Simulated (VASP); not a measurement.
# NaFeAs (P4/nmm) in VASP: single point with PBE

Aim: the single point of NaFeAs with PBE.

All numbers are computed with VASP 6.6.1; they aren't measurements. Logs are shortened: lines on timing, memory, paths and dates and some standing lists are left out, and cuts for length are marked.

## Step 1: Starting point

It takes space group P4/nmm (No. 129, tetragonal). Conventional cell: a = 3.942 Å, b = 3.942 Å, c = 6.998 Å, α = 90.00°, β = 90.00°, γ = 90.00°. Na (site symmetry 4mm) is surrounded by 5 As at 3.00 to 3.23 Å and 4 Fe at 3.13 Å. Fe (site symmetry -4m2) is surrounded by 4 As at 2.38 Å. Around As (site symmetry 4mm) lie 4 Fe at 2.38 Å.

The cell is a database's computed one.

## Step 2: Single point, PBE, collinear spin, typed start

Input file INCAR:

```
PREC = Accurate ; ENCUT = 520
EDIFF = 1E-6 ; ISMEAR = 0
SIGMA = 0.1 ; LREAL = False
LASPH = True ; NELM = 150
ALGO = Normal ; ISIF = 2
LWAVE = False ; LCHARG = False
ISPIN = 2 ; MAGMOM = 0 0 2.42 -2.42 0 0
LORBIT = 11 ; LMAXMIX = 4
GGA = PE ; NBANDS = 33
```

Input file KPOINTS:

```
Automatic mesh
0
Gamma
  4 4 4
```

Input file POSCAR:

```
NaFeAs
1.0
    3.9418827420      0.0000000000      0.0000000000
    0.0000000000      3.9418827420      0.0000000000
    0.0000000000      0.0000000000      6.9981427057
Na Fe As
2 2 2
Direct
    0.0000000000      0.5000000000      0.3482518786
    0.5000000000      0.0000000000      0.6517481214
    0.0000000000      0.0000000000      0.0000000000
    0.5000000000      0.5000000000      0.0000000000
    0.5000000000      0.0000000000      0.1906243437
    0.0000000000      0.5000000000      0.8093756563
```

Potentials or basis: VASP PAW PBE potentials, release 64 (Na_pv, Fe, As).

Run with:

```bash
cat potpaw_PBE.64/Na_pv/POTCAR potpaw_PBE.64/Fe/POTCAR potpaw_PBE.64/As/POTCAR > POTCAR
mpirun -np 1 vasp_std > vasp.out
```

OUTCAR:

```text
PREC = Accurate
   ENCUT = 520
   EDIFF = 1E-6
   ISMEAR = 0
   LREAL = False
   LASPH = True
   NELM = 150
   ISIF = 2
   ISPIN = 2
   LORBIT = 11
   GGA = PE

 ion  position               nearest neighbor table
   1  0.000  0.500  0.348-
   2  0.500  0.000  0.652-
   3  0.000  0.000  0.000-   5 2.38   6 2.38   6 2.38   5 2.38   4 2.79   4 2.79   4 2.79   4 2.79

   4  0.500  0.500  0.000-   5 2.38   6 2.38   5 2.38   6 2.38   3 2.79   3 2.79   3 2.79   3 2.79

   5  0.500  0.000  0.191-   3 2.38   4 2.38   4 2.38   3 2.38
   6  0.000  0.500  0.809-   3 2.38   4 2.38   3 2.38   4 2.38

  LATTYP: Found a simple tetragonal cell.
 ALAT       =     3.9418827420
 C/A-ratio  =     1.7753300044

  Lattice vectors:

 A1 = (   3.9418827420,   0.0000000000,   0.0000000000)
 A2 = (   0.0000000000,   3.9418827420,   0.0000000000)
 A3 = (   0.0000000000,   0.0000000000,   6.9981427057)

Analysis of symmetry for initial positions (statically):
=====================================================================
 Subroutine PRICEL returns:
 Original cell was already a primitive cell.

 Routine SETGRP: Setting up the symmetry group for a
 simple tetragonal supercell.

 Subroutine GETGRP returns: Found 16 space group operations
 (whereof  8 operations were pure point group operations)
 out of a pool of 16 trial point group operations.

The static configuration has the point symmetry D_2d.
 The point group associated with its full space group is D_4h.

Analysis of symmetry for dynamics (positions and initial velocities):
=====================================================================
 Subroutine PRICEL returns:
 Original cell was already a primitive cell.

 Routine SETGRP: Setting up the symmetry group for a
 simple tetragonal supercell.

 Subroutine GETGRP returns: Found 16 space group operations
 (whereof  8 operations were pure point group operations)
 out of a pool of 16 trial point group operations.

The dynamic configuration has the point symmetry D_2d.
 The point group associated with its full space group is D_4h.

Analysis of structural, dynamic, and magnetic symmetry:
=====================================================================
 Subroutine PRICEL returns:
 Original cell was already a primitive cell.

 Routine SETGRP: Setting up the symmetry group for a
 simple tetragonal supercell.

 Subroutine GETGRP returns: Found 16 space group operations
 (whereof  8 operations were pure point group operations)
 out of a pool of 16 trial point group operations.

The overall configuration has the point symmetry D_2d.
 The point group associated with its full space group is D_4h.

 Subroutine INISYM returns: Found 16 space group operations
 (whereof  8 operations are pure point group operations),
 and found     1 'primitive' translations

----------------------------------------------------------------------------------------

                                     Primitive cell

  volume of cell :     108.7402

  direct lattice vectors                    reciprocal lattice vectors
     3.941882742  0.000000000  0.000000000     0.253685882  0.000000000  0.000000000
     0.000000000  3.941882742  0.000000000     0.000000000  0.253685882  0.000000000
     0.000000000  0.000000000  6.998142706     0.000000000  0.000000000  0.142895057

  length of vectors
     3.941882742  3.941882742  6.998142706     0.253685882  0.253685882  0.142895057

  position of ions in fractional coordinates (direct lattice)
     0.000000000  0.500000000  0.348251879
     0.500000000  0.000000000  0.651748121
     0.000000000  0.000000000  0.000000000
     0.500000000  0.500000000  0.000000000
     0.500000000  0.000000000  0.190624344
     0.000000000  0.500000000  0.809375656

  ion indices of the primitive-cell ions
   primitive index   ion index
                 1           1
                 2           2
                 3           3
                 4           4
                 5           5
                 6           6

----------------------------------------------------------------------------------------

[... 44 lines left out ...]
   k-points           NKPTS =     18   k-points in BZ     NKDIM =     18   number of bands    NBANDS=     33
   number of dos      NEDOS =    301   number of ions     NIONS =      6
   total plane-waves  NPLWV =  48600
   dimension x,y,z NGX =    30 NGY =   30 NGZ =   54
   dimension x,y,z NGXF=    60 NGYF=   60 NGZF=  108
   ions per type =               2   2   2
   NGX,Y,Z   is equivalent  to a cutoff of  12.65, 12.65, 12.83 a.u.
   NGXF,Y,Z  is equivalent  to a cutoff of  25.30, 25.30, 25.66 a.u.
 SYSTEM =  unknown system
   PREC   = accura    normal or accurate (medium, high low for compatibility)
   ISTART =      0    job   : 0-new  1-cont  2-samecut
   ICHARG =      2    charge: 1-file 2-atom 10-const
   ISPIN  =      2    spin polarized calculation?
   LNONCOLLINEAR =      F non collinear calculations
   LSORBIT =      F    spin-orbit coupling
   LASPH  =      T    aspherical Exc in radial PAW
   ENCUT  =  520.0 eV  38.22 Ry    6.18 a.u.   7.33  7.33 13.01*2*pi/ulx,y,z
   NELM   =    150;   NELMIN=  2; NELMDL= -5     # of ELM steps
   EDIFF  = 0.1E-05   stopping-criterion for ELM
   LREAL  =      F    real-space projection
   EDIFFG = 0.1E-04   stopping-criterion for IOM
   NSW    =      0    number of steps for IOM
   IBRION =     -1    ionic relax: 0-MD 1-quasi-New 2-CG
   NFREE  =      0    steps in history (QN), initial steepest desc. (CG)
   ISIF   =      2    stress and relaxation
   ISYM   =      2    0-nonsym 1-usesym 2-fastsym
   POTIM  = 0.5000    time-step for ionic-motion
   TEBEG  =    0.0;   TEEND  =   0.0 temperature during run
   PSTRESS=    0.0 pullay stress
   NELECT =      40.0000    total number of electrons
   NUPDOWN=      -1.0000    fix difference up-down
   EMIN   =  10.00;   EMAX   =-10.00  energy-range for DOS
   EFERMI =   0.00;   METHOD = LEGACY
   ISMEAR =     0;   SIGMA  =   0.10  broadening in eV -4-tet -1-fermi 0-gaus
   EFERMI_NEDOS =   21; number of points for ismear=-14 and -15
   IALGO  =     38    algorithm
   IMIX   =      4    mixing-type and parameters
     AMIX     =   0.40;   BMIX     =  1.00
     AMIX_MAG =   1.60;   BMIX_MAG =  1.00
  volume/ion in A,a.u.               =      18.12       122.30
  Fermi-wavevector in a.u.,A,eV,Ry     =   1.173000  2.216649 18.720658  1.375930
  Thomas-Fermi vector in A             =   2.309420
   LORBIT       =     11    0 simple, 1 ext, 2 COOP (PROOUT), +10 PAW based schemes
   GGA     = PE    functional components
   LHFCALC =     F    Hartree Fock is set to
   AEXX    =    0.0000 exact exchange contribution
   IVDW    =     0    specifies the selected vdW correction
   LEPSILON=     F    determine dielectric tensor
   LRPA    =     F    only Hartree local field effects (RPA)
 spin polarized calculation
 Gauss-broadening in eV      SIGMA  =   0.10
  energy-cutoff  :      520.00
  volume of cell :      108.74
 maximum number of plane-waves:      2978
 NGX is ok and might be reduce to    30
   NGX = 15   NGY = 15   NGZ = 27

 number of electron      40.0000000 magnetization      -0.0000000

 number of electron      40.0000000 magnetization       0.0000000

 Free energy of the ion-electron system (eV)
  ---------------------------------------------------
  ext. energy  EPLUGINS =         0.00000000
  ---------------------------------------------------
  free energy    TOTEN  =       -30.26253688 eV

  energy without entropy =      -30.24448067  energy(sigma->0) =      -30.25350878

 E-fermi :   4.0604     XC(G=0):  -9.7616

 val. band max:        4.0431250289   @ k =   0.5000   0.5000   0.2500
 cond. band min:       4.0619043814   @ k =   0.0000   0.0000   0.0000
 fundamental gap:      0.0187793525
 Fermi energy:         4.0604202924

 spin component 1

 k-point     1 :       0.0000    0.0000    0.0000
  band No.  band energies     occupation
      1     -20.3781      1.00000
      2     -20.3781      1.00000
      3     -20.3595      1.00000
      4     -20.3595      1.00000
      5     -20.3585      1.00000
      6     -20.3365      1.00000
[... 619 lines left out ...]
     31      10.1886      0.00000
     32      10.2715      0.00000
 Fermi energy:         4.0604202924

 spin component 2

 k-point     1 :       0.0000    0.0000    0.0000
  band No.  band energies     occupation
      1     -20.3781      1.00000
      2     -20.3781      1.00000
      3     -20.3595      1.00000
      4     -20.3595      1.00000
      5     -20.3585      1.00000
      6     -20.3365      1.00000
[... 619 lines left out ...]
     31      10.1886      0.00000
     32      10.2715      0.00000
 [bands above 32 left out]

------------------------ aborting loop because EDIFF is reached ----------------------------------------

  FORCE on cell =-STRESS in cart. coord.  units (eV):
  Direction    XX          YY          ZZ          XY          YZ          ZX
  --------------------------------------------------------------------------------------
  -------------------------------------------------------------------------------------
  Total        0.0434403      0.0434403     -0.0827296      0.0000000      0.0000000      0.0000000
  in kB        0.6400496      0.6400496     -1.2189369      0.0000000      0.0000000      0.0000000
  external PRESSURE =       0.0203874 kB  Pullay stress =       0.0000000 kB

 VOLUME and BASIS-vectors are now :
 -----------------------------------------------------------------------------
  energy-cutoff  :      520.00
  volume of cell :      108.74
      direct lattice vectors                 reciprocal lattice vectors
     3.941882742  0.000000000  0.000000000     0.253685882  0.000000000  0.000000000
     0.000000000  3.941882742  0.000000000     0.000000000  0.253685882  0.000000000
     0.000000000  0.000000000  6.998142706     0.000000000  0.000000000  0.142895057

 POSITION                                       TOTAL-FORCE (eV/Angst)
 -----------------------------------------------------------------------------------
      0.00000      1.97094      2.43712        -0.000000      0.000000      0.001534
      1.97094      0.00000      4.56103         0.000000      0.000000     -0.001534
      0.00000      0.00000      0.00000         0.000000      0.000000      0.000000
      1.97094      1.97094      0.00000         0.000000      0.000000      0.000000
      1.97094      0.00000      1.33402         0.000000     -0.000000     -0.019351
      0.00000      1.97094      5.66413         0.000000      0.000000      0.019351
 -----------------------------------------------------------------------------------
    total drift:                                0.000000      0.000000      0.000000

  FREE ENERGIE OF THE ION-ELECTRON SYSTEM (eV)
  ---------------------------------------------------
  free  energy   TOTEN  =       -30.2625368771 eV

  energy  without entropy=      -30.2444806744  energy(sigma->0) =      -30.25350878

 total charge

# of ion       s       p       d       tot
------------------------------------------
    1        0.071   5.991   0.000   6.062
    2        0.071   5.991   0.000   6.062
    3        0.397   0.461   6.397   7.255
    4        0.397   0.461   6.397   7.255
    5        1.202   1.589   0.062   2.854
    6        1.202   1.589   0.062   2.854
--------------------------------------------------
tot          3.340  16.083  12.919  32.342

 magnetization (x)

# of ion       s       p       d       tot
------------------------------------------
    1        0.000   0.000   0.000   0.000
    2        0.000   0.000   0.000   0.000
    3        0.019   0.030   1.509   1.559
    4       -0.019  -0.030  -1.509  -1.559
    5        0.000   0.000   0.000   0.000
    6        0.000   0.000   0.000   0.000
--------------------------------------------------
tot          0.000   0.000   0.000   0.000
```

Run time: 2.4 min. Hardware: 1 thread of AMD EPYC 7R13 (Zen 3), shared host; peak memory 0.26 GiB.

What came out:

```yaml
Free_energy: -30.2625 eV
Pressure: 0.0 GPa
Largest_force: 0.019 eV/Å
Band_gap_on_the_k_mesh: none (metal or under the smearing width)
Net_moment: 0.00 μB per cell
Site_moments: Na +0.00; Fe +1.56, -1.56; As +0.00 μB
Valence_electrons_inside_the_program's_atomic_spheres: Na 6.06; Fe 7.25; As 2.85
```

Forces in eV/Å, atoms in the order of the input:
```
Na   0.000  0.000  0.002
Na   0.000  0.000 -0.002
Fe   0.000  0.000  0.000
Fe   0.000  0.000  0.000
As   0.000  0.000 -0.019
As   0.000  0.000  0.019
```

Caveat: the k mesh is coarse (spacing up to 0.40 Å⁻¹), so the values aren't converged.
